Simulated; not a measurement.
# Be2C: vibrational, elastic and dielectric response, part 2 of 2

Aim: for Be2C, relax the cell, tighten the relaxation for response calculations, compute the phonons at Γ and, if it has a gap, its response to an electric field and compute the elastic constants.

DFT LDA, scalar-relativistic, plane waves, PAW. Earlier steps stand in the parts before.

## 6. Phonons at the zone centre

Input file input.yaml:

```yaml
crystal:
  lattice:
    - [0.0, 2.1341359439, 2.1341359439]
    - [2.1341359439, 0.0, 2.1341359439]
    - [2.1341359439, 2.1341359439, 0.0]
  atoms:
    - { symbol: Be, position: [0.25, 0.25, 0.25] }
    - { symbol: Be, position: [0.75, 0.75, 0.75] }
    - { symbol: C, position: [0.0, 0.0, 0.0] }
basis:
  ecutwfc: 420
kpoints:
  mp_grid: { grid: [12, 12, 12] }
hamiltonian:
  xc: lda
scf:
  occupations: { method: fixed }
output:
  eigenvalues: true
phonons:
  method: dfpt
  dielectric: true
  rigid_motions: translations
  eigenvectors: true
```

The run is started by

```console
dft run input.yaml --threads 1 --pin off --max-ram 2560MiB --backend cpu --events-out ev --progress --plain --runs-dir out
```

The log of the run:

```text
Warning: RAYON_NUM_THREADS=1 ignored (pool sized by the plan → 1); use --threads N
Engine: dft, aarch64-unknown-linux-gnu
Pseudopotentials: kind: paw
Pseudopotential: Be, paw, valence charge 2, recommended cutoff 420 eV (normal), Be.paw
Pseudopotential: C, paw, valence charge 4, recommended cutoff 420 eV (normal), C.paw
Functional definition: SPW92
  exchange = slater_x
  correlation = pw_c
Crystal: 3 atoms, lattice volume = 19.440 Å³
Basis set: ecut = 420 eV, 339 PW (Γ), exchange–correlation on 48×48×48 points (8 copies of the dense FFT grid, shifted against one another)
Bands: 8, of which v1, the nominal top of the filled ones, is band 4 counted from 1 (3 counted from 0)
Symmetry: 48 space group operations
k-points: 280 of 1728 (irreducible under 4 space group operations, time reversal used)
Non-local potential: Be, projectors of the file, l = 0: 2, l = 1: 2, l = 2: 1
Non-local potential: C, projectors of the file, l = 0: 2, l = 1: 2, l = 2: 1
PAW form: soft (Blöchl's): semilocal exchange-correlation on the pseudo side does not see the compensation charge
PAW frozen core: Be, regenerated for the run's functional, and the local potential with it (the file was generated under x = pbe(κ = 0.804, μ = 0.2195149727645171), c = pbe(β = 0.06672455060314922))
PAW frozen core: C, regenerated for the run's functional, and the local potential with it (the file was generated under x = pbe(κ = 0.804, μ = 0.2195149727645171), c = pbe(β = 0.06672455060314922))
PAW one-centre angular grid: Be, 110 points (default); XC on 64 Gauss nodes
PAW one-centre angular grid: C, 110 points (default); XC on 64 Gauss nodes
Initial density: superposition of atomic densities (neutral atoms: chi_scale 0, normalization atom), corrected by the library's trained network
Initial wavefunctions: pseudopotential atomic-orbital guess
Functional: x = slater, c = lda
SCF iter   1: F=—  HF=-420.358186 eV  |F-HF|=—  |Δ(HF+E_count)|=         —  Δρ=4.53e-3  dr2=2.25e-3  ethr=1.77e-3  ⟨swp⟩=4.6  Hψ=15263  notcnv=0  defer=328
preconditioner: auto → none  [insulator: Δε(μ)=1.184 eV  Ē_g=14.206 eV  n_scr=0 (ndim 8)  ℏωp=23.8 eV  f_vac=0.000  ε∞_Penn≈3.8]
SCF iter   2: F=—  HF=-420.357154 eV  |F-HF|=—  |Δ(HF+E_count)|=   1.03e-3  Δρ=2.24e-3  dr2=3.62e-4  ethr=2.82e-5  ⟨swp⟩=2.0  Hψ=4889  notcnv=0  defer=555
SCF iter   3: F=—  HF=-420.356933 eV  |F-HF|=—  |Δ(HF+E_count)|=   2.22e-4  Δρ=5.78e-4  dr2=6.26e-5  ethr=4.52e-6  ⟨swp⟩=2.8  Hψ=3627  notcnv=0  defer=529
SCF iter   4: F=—  HF=-420.356905 eV  |F-HF|=—  |Δ(HF+E_count)|=   2.79e-5  Δρ=2.47e-5  dr2=6.89e-8  ethr=7.83e-7  ⟨swp⟩=2.4  Hψ=3106  notcnv=0
SCF iter   5: F=—  HF=-420.356905 eV  |F-HF|=—  |Δ(HF+E_count)|=   6.77e-7  Δρ=5.68e-6  dr2=4.65e-9  ethr=8.61e-10  ⟨swp⟩=2.0  Hψ=3251  notcnv=0
SCF iter   6: F=-420.356905 eV  HF=-420.356905 eV  |F-HF|=4.68e-11  |Δ(HF+E_count)|=   2.13e-9  Δρ=7.13e-7  dr2=7.15e-11  ethr=1.25e-12  ⟨swp⟩=5.0  Hψ=12393  notcnv=0
SCF 1 converged in 6 iterations: F = -420.356905 eV  dr2 = 7.15e-11
NSCF: frozen V_eff on 1 k-points
DFPT response loops at Γ: preconditioner auto → none (the input reference at scf.mixing.eps_inf says where Resta's filter doesn't serve); β = 0.50; Broyden in place of MSR1
── the response to a field inside a basis, on 12×12×12 k-points: an SCF that follows is theirs, and a resumed run solves both again ──
Bands: 5, of which v1, the nominal top of the filled ones, is band 4 counted from 1 (3 counted from 0)
k-points: 182 of 1728 (irreducible under 12 space group operations)
Initial density: handed on by an earlier stage of this run
Initial wavefunctions: pseudopotential atomic-orbital guess (no wavefunctions were taken with the density)
Eigensolver: Dense (182 Hₖ)
SCF iter   1: F=—  HF=-420.359188 eV  |F-HF|=—  |Δ(HF+E_count)|=         —  Δρ=4.87e-4  dr2=7.34e-6  ethr=1.00e-1
preconditioner: auto → none  [insulator: Δε(μ)=1.410 eV  Ē_g=11.138 eV  n_scr=0 (ndim 8)  ℏωp=23.8 eV  f_vac=0.000  ε∞_Penn≈5.6]
SCF iter   2: F=—  HF=-420.359189 eV  |F-HF|=—  |Δ(HF+E_count)|=   1.50e-6  Δρ=2.36e-4  dr2=1.54e-6  ethr=9.18e-8
SCF iter   3: F=—  HF=-420.359190 eV  |F-HF|=—  |Δ(HF+E_count)|=   7.75e-7  Δρ=6.84e-5  dr2=2.65e-7  ethr=1.93e-8
SCF iter   4: F=-420.359190 eV  HF=-420.359190 eV  |F-HF|=3.79e-11  |Δ(HF+E_count)|=  2.36e-11  Δρ=3.48e-6  dr2=7.44e-10  ethr=3.32e-9
SCF 1 converged in 4 iterations: F = -420.359190 eV  dr2 = 7.44e-10
DFPT response loops at Γ: mixed as the last ones told, above
SCF converged after 6 iterations
Free energy (F): -420.356905 eV
Harris-Foulkes:  -420.356905 eV  (|F-HF|=4.68e-11)
Internal energy: -420.356905 eV  (E = F + TS)
E sigma→0 (E₀):  -420.356905 eV
Fermi energy:    9.860412 eV
--- Per-component energies (eV) ---
  E_band       = 26.492038
  E_kinetic    = 138.111409
  E_local      = -87.189436  (includes V_loc(G=0)·N_el)
  E_nonlocal   = 37.229854
  E_hartree    = 26.789888
  E_xc         = -89.543788
  E_vxc        = -104.332909  (∫ρ·V_xc dr)
  E_paw        = -202.273049  (= ΣΔE_a)
  E_vpaw       = -10.906730  (= ΣTr[D̂ρ^β])
  E_aug_tail   = 0.000008  (compensation charges beyond the density's cutoff)
  E_ewald      = -243.605200
  E_core_change = 0.123407  (= ΣΔE_core)
  E_smearing   = -0.000000  (= −TS)
  E_closure    = 0.000000  (closes the sum)
  Σ components = -420.356905   (vs F -420.356905, Δ=0.00e0)
--- Band table (eV; the first three rows and the last of 280) ---
  k-point 0: bands = ["-5.3170", "9.8604", "9.8604", "9.8604", "13.9657", "13.9657", "13.9657", "17.1881"]
  k-point 1: bands = ["-5.2046", "8.8543", "9.6253", "9.6253", "14.3020", "14.3020", "14.6682", "17.3971"]
  k-point 2: bands = ["-4.8697", "6.9370", "9.1301", "9.1301", "14.9756", "14.9756", "15.6784", "17.9847"]
  k-point 279: bands = ["-1.2526", "3.3343", "3.8392", "3.8392", "15.6583", "18.2996", "19.7128", "19.7128"]
--- Phonons (Γ-DFPT): 2 representative perturbations + reference, on 280 of 1728 k-points (Σ response iterations 5) ---
  k mesh reduced under 4 symmetry operations, with k and −k counted as one. Each operation leaves every solved perturbation unchanged. A smaller set is not considered because the run solves the response to a homogeneous field
  ASR residual: 5.674e-4 → 0.000e0 eV/Å²; symmetrization residual: 1.333e-7 eV/Å²
  ASR residual per site (eV/Å²): 1.07e-4 1.07e-4 5.67e-4
  Γ frequencies (cm⁻¹): 0.00 0.00 0.00 674.13 674.13 674.13 722.08 722.08 722.08
  ε∞ (high-frequency dielectric tensor):
        6.841954     0.000000    -0.000000
        0.000000     6.841954     0.000000
       -0.000000     0.000000     6.841954
  ε⁰ (static dielectric tensor: ions relaxed, cell fixed):
       13.985791     0.000000    -0.000000
        0.000000    13.985791    -0.000000
       -0.000000    -0.000000    13.985791
  ε⁰ − ε∞ (ionic part):
        7.143837    -0.000000    -0.000000
       -0.000000     7.143837    -0.000000
       -0.000000    -0.000000     7.143837
  softest optical mode at Γ: 674.13 cm⁻¹; the repairs (sum rule, projections) moved no ω² at Γ by more than (3.59 cm⁻¹)²
  Born effective charges Z* (e; rows j = field, columns β = displacement):
    site 0:
         1.52026   -0.00000   -0.00000
        -0.00000    1.52026   -0.00000
        -0.00000    0.00000    1.52026
    site 1:
         1.52026   -0.00000    0.00000
         0.00000    1.52026   -0.00000
         0.00000   -0.00000    1.52026
    site 2:
        -3.04052    0.00000    0.00000
        -0.00000   -3.04052    0.00000
        -0.00000    0.00000   -3.04052
  Z* charge neutrality: 7.227e-4 e pre-enforcement
  solved inside a basis spanned on kpoints, on 12×12×12 k-points, its susceptibility summed on 16×16×16: ε∞ is read to err by 2.0e-2, Z* by 1.0e-2 e (field_mesh: kpoints solves on kpoints); Z* is corrected for what the basis lacks
  optical modes at Γ without the LO–TO term, one row a degenerate level:
      ω (cm⁻¹)  modes    IR ((D/Å)²/amu)
        674.13      3            88.7715
        722.08      3             0.0000
  optical modes at Γ + LO–TO along q̂ = [1.0000, 0.0000, 0.0000]:
      ω (cm⁻¹)  modes    IR ((D/Å)²/amu)
        674.13      2            59.1810
        722.08      3             0.0000
        963.82      1            29.5905
  optical modes at Γ + LO–TO along q̂ = [0.0000, 1.0000, 0.0000]:
      ω (cm⁻¹)  modes    IR ((D/Å)²/amu)
        674.13      2            59.1810
        722.08      3             0.0000
        963.82      1            29.5905
  optical modes at Γ + LO–TO along q̂ = [0.0000, 0.0000, 1.0000]:
      ω (cm⁻¹)  modes    IR ((D/Å)²/amu)
        674.13      2            59.1810
        722.08      3             0.0000
        963.82      1            29.5905
```

Wall time 35 s (1 thread of an Arm CPU, shared host); peak memory 0.52 GiB.

The optical modes at Γ, the three translations left out and without the macroscopic field of LO modes (i: imaginary):

```tsv
cm⁻¹	modes	IR intensity ((D/Å)²/amu)
674	3	88.77
722	3	0.00
```

Displacements in the lowest optical mode (674 cm⁻¹), eigenvector over the root of the mass, scaled so that the longest move is 1. It is one member of a degenerate level, so its direction within the level is arbitrary.

```tsv
atom	x	y	z
Be1	-0.06	-0.21	-0.63
Be2	-0.06	-0.21	-0.63
C3	0.09	0.32	0.94
```

Displacements in the highest mode (722 cm⁻¹), eigenvector over the root of the mass, scaled so that the longest move is 1. It is one member of a degenerate level, so its direction within the level is arbitrary.

```tsv
atom	x	y	z
Be1	-0.99	-0.02	0.10
Be2	0.99	0.02	-0.10
C3	0.00	0.00	0.00
```

Born effective charges (e), diagonal parts, one row a distinct site:

```tsv
atom	Z*xx	Z*yy	Z*zz	mean
Be1	1.52	1.52	1.52	1.52
C3	-3.04	-3.04	-3.04	-3.04
```

Each polar mode adds Δε = (4.92064×10⁷/V)·S/ν² along x (S its oscillator strength in e²/amu, ν in cm⁻¹, V = 19.44 Å³):

```tsv
ν (cm⁻¹)	S_xx	Δε
674.1	1.2826	7.14
```

The sum is 7.14; with ε∞,xx = 6.84 that makes 13.99, and the run's static tensor has 13.99.

For a wave vector along x the longitudinal modes lie at 964 cm⁻¹. The Lyddane–Sachs–Teller product Π(ν_LO/ν_TO)² = 2.04 matches ε0/ε∞ = 2.04.

## 7. Strained cells: the elastic tensor

Edit input.yaml of step 6 so:

```diff
@@ -18,7 +18,7 @@
 output:
+  forces: true
+  stress: true
   eigenvalues: true
-phonons:
-  method: dfpt
-  dielectric: true
-  rigid_motions: translations
-  eigenvectors: true
+elastic:
+  mode: relaxed_ion
+  stencil: two_point
```

The run is started by

```console
dft run input.yaml --threads 1 --pin off --max-ram 2560MiB --backend cpu --events-out ev --progress --plain --runs-dir out
```

The log of the run (excerpt; [...] marks lines left out):

```text
Warning: RAYON_NUM_THREADS=1 ignored (pool sized by the plan → 1); use --threads N
[...]
[... 4 set-up lines as earlier in the session ...]
[...]
Crystal: 3 atoms, lattice volume = 19.440 Å³
Basis set: ecut = 420 eV, 339 PW (Γ)
Bands: 8, of which v1, the nominal top of the filled ones, is band 4 counted from 1 (3 counted from 0)
[... 2 set-up lines as earlier in the session ...]
k-points: 72 of 1728
[...]
SCF iter   1: F=—  HF=-420.358183 eV  |F-HF|=—  |Δ(HF+E_count)|=         —  Δρ=4.53e-3  dr2=2.25e-3  ethr=1.77e-3  ⟨swp⟩=4.5  Hψ=3914  notcnv=0  defer=83
[...]
  moduli (Voigt/Reuss/Hill, GPa): K = 216.54/216.54/216.54   G = 252.06/247.86/249.96   E = 541.52   ν = 0.083
  mechanically stable: yes (min eigenvalue of sym C = 224.79 GPa)
  strain η (Voigt 11):  stress-route row diagonal C_11 = 607.17 GPa, energy-path curvature d²(F+E_count+ΔE)/dδ²/Ω₀ = 607.32 GPa
         δ    σ_11 (GPa)             F (eV)   n_scf  n_hpsi   n_pw
    -2.000e-3      -1.2237        -420.3567575       6   23036    390   relax 0 steps, max|allowed force component| 1.11e-16 eV/Å
     2.000e-3       1.2050        -420.3567650       4   20036    392   relax 0 steps, max|allowed force component| 1.11e-16 eV/Å
  strain η (Voigt 23):  stress-route row diagonal C_44 = 224.79 GPa, energy-path curvature d²(F+E_count+ΔE)/dδ²/Ω₀ = 225.07 GPa
         δ    σ_23 (GPa)             F (eV)   n_scf  n_hpsi   n_pw
    -2.000e-3      -0.4496        -420.3568513       2   25188    392   relax 3 steps, max|allowed force component| 1.02e-7 eV/Å
     2.000e-3       0.4496        -420.3568513       2   25334    392   relax 2 steps, max|allowed force component| 1.35e-7 eV/Å
```

Run time: 23 s. Hardware: 1 thread of an Arm CPU, shared host; peak memory 0.33 GiB.

Derived from the tensor and the density, 2.566 g/cm³, with v_l = √((B+4G/3)/ρ), v_t = √(G/ρ), v_m = [(2/v_t³+1/v_l³)/3]^(−1/3) and Θ = (ħ/k_B)·v_m·(6π²n/V)^(1/3):

| quantity | value |
| --- | --- |
| bulk modulus B | 216.5 GPa |
| shear modulus G | 250.0 GPa |
| B/G | 0.87 |
| universal anisotropy index | 0.08 |
| sound speeds v_l, v_t | 14639, 9871 m/s |
| Debye temperature Θ | 1721 K |

Young's modulus by Cartesian direction:

```tsv
direction	E (GPa)
(1, 0, 0)	606
(0, 1, 0)	606
(0, 0, 1)	606
(1, 1, 0)	524
(1, 0, 1)	524
(0, 1, 1)	524
(1, 1, 1)	501
```

## 8. Results

This closing draws on all 2 parts. Changes of volume or cell count from the first structure of part 1.

| quantity | value |
| --- | --- |
| relaxed cell (conventional) | a = 4.268 Å, b = 4.268 Å, c = 4.268 Å, α = 90.00°, β = 90.00°, γ = 90.00° |
| space group (0.01 Å) | Fm-3m (No. 225) |
| volume | 6.48 Å³/atom |
| formation energy (elements from runs with the same settings, not shown) | -0.30 eV/atom |
| optical modes at Γ (without the LO field) | 674 to 722 cm⁻¹ |
| ε∞, principal values | 6.84 |
| ε0 with the ions free | 14.0 |
| mean Born charges | Be +1.52, C -3.04 e |
| LO modes for q along x | 964 cm⁻¹ |
| C11, C12, C44 (relaxed-ion) | 607, 21, 225 GPa |
| B, G, E (Hill) (relaxed-ion) | 217, 250, 542 GPa |
| Poisson ratio (relaxed-ion) | 0.08 |
| Debye temperature | 1721 K |

In words: Relaxation lowered the volume by 4.2 %. LDA usually gives cells that are too small. Measured lattice constant a of Be2C: 4.339 Å (a printed reference work, data compilation). This calculation gives 4.268 Å (-1.6 %). That is the cell relaxed with LDA, without thermal expansion or zero-point motion. All optical modes at Γ are real, so no distortion that keeps the cell lowers the energy to second order; that says nothing of other wave vectors. The ions give 51 % of the static dielectric constant. The tensor is positive definite (least eigenvalue 225 GPa), so the crystal resists every homogeneous strain. B/G = 0.87 lies under 1.75, which by Pugh's rule of thumb suggests brittle behaviour; Young's modulus ranges from about 501 to 606 GPa with direction.
